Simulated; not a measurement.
Input and command of a calculation (plane waves; scalar-relativistic PAW potentials unless the input names others):

```yaml
crystal:
  lattice:
    - [1.8141206013, -4.7313361343, 0.0]
    - [1.8141206013, 4.7313361343, 0.0]
    - [0.0, 0.0, 9.795341157]
  atoms:
    - { symbol: Ti, position: [0.3163274858, 0.6836725142, 0.75] }
    - { symbol: Ti, position: [0.6836725142, 0.3163274858, 0.25] }
    - { symbol: Al, position: [0.3603506819, 0.6396493181, 0.4447434665] }
    - { symbol: Al, position: [0.6396493181, 0.3603506819, 0.5552565335] }
    - { symbol: Al, position: [0.3603506819, 0.6396493181, 0.0552565335] }
    - { symbol: Al, position: [0.6396493181, 0.3603506819, 0.9447434665] }
    - { symbol: O, position: [0.1885986121, 0.8114013879, 0.5674438327] }
    - { symbol: O, position: [0.8114013879, 0.1885986121, 0.4325561673] }
    - { symbol: O, position: [0.8114013879, 0.1885986121, 0.0674438327] }
    - { symbol: O, position: [0.1885986121, 0.8114013879, 0.9325561673] }
    - { symbol: O, position: [0.4555348088, 0.5444651912, 0.6161724098] }
    - { symbol: O, position: [0.5444651912, 0.4555348088, 0.3838275902] }
    - { symbol: O, position: [0.7366093158, 0.2633906842, 0.75] }
    - { symbol: O, position: [0.2633906842, 0.7366093158, 0.25] }
    - { symbol: O, position: [0.4555348088, 0.5444651912, 0.8838275902] }
    - { symbol: O, position: [0.5444651912, 0.4555348088, 0.1161724098] }
basis:
  ecutwfc: 420
kpoints:
  mp_grid: { grid: [8, 8, 4] }
hamiltonian:
  xc: pbe
  hubbard: { sites: [{ species: Ti, l: d, u_eff: 4.0 }] }
scf:
  occupations: { method: gaussian, width: 0.02 }
  max_iter: 3
output:
  forces: true
  eigenvalues: true
  stress: true
```

```bash
dft run input.yaml --threads 4 --pin off --max-ram 10240MiB --backend cpu --events-out ev --progress --plain --runs-dir out
```

Abridged log:
```
Basis set: ecut = 420 eV, 3285 PW (Γ), exchange–correlation on 72×72×144 points (8 copies of the dense FFT grid, shifted against one another)
Bands: 64, of which v1, the nominal top of the filled ones, is band 48 counted from 1 (47 counted from 0)
Symmetry: 8 space group operations
k-points: 63 of 256
SCF iter   1: F=—  HF=-12844.603085 eV  |F-HF|=—  |Δ(HF+E_count)|=         —  Δρ=9.53e-2  dr2=1.67e1  ethr=3.10e-3  ⟨swp⟩=8.9  Hψ=39698  notcnv=0
SCF iter   2: F=—  HF=-12840.739625 eV  |F-HF|=—  |Δ(HF+E_count)|=    3.86e0  Δρ=4.50e-2  dr2=3.61e0  ethr=3.10e-3  ⟨swp⟩=10.3  Hψ=32705  notcnv=0
SCF iter   3: F=—  HF=-12840.343085 eV  |F-HF|=—  |Δ(HF+E_count)|=   3.97e-1  Δρ=2.55e-2  dr2=1.10e0  ethr=3.10e-3  ⟨swp⟩=9.2  Hψ=28293  notcnv=0
Occupation matrices written to <dir>
```

Question: Find the fault.

Answer: The fault is too few SCF iterations (scf.max_iter: not typed → 3, the first being the value of the sound run). Setting it back cures it. The log, from which this was withheld above, says: «Error: did not converge after 3 iterations: dr2 = 1.10e0 (threshold 1.00e-7), under the density mixer `msr1`, which `scf.mixing.algorithm: auto` chose by the deck's other keys (type `scf.mixing.algorithm: msr1` to keep it); raise `scf.max_iter`, which need not help a stalled SCF, or adjust the mixing (`scf.mixing`) or, under a smearing, its width (`scf.occupations.width` …» The run stopped without converging. A reference run from the same start on usual settings converged with pressure 0.01 GPa, largest force 0.002 eV/Å, gap on the mesh 3.47 eV.

Time: 9 s on 4 threads of Intel(R) Xeon(R) Platinum 8488C (Sapphire Rapids), on a shared host, peak memory 1.2 GiB.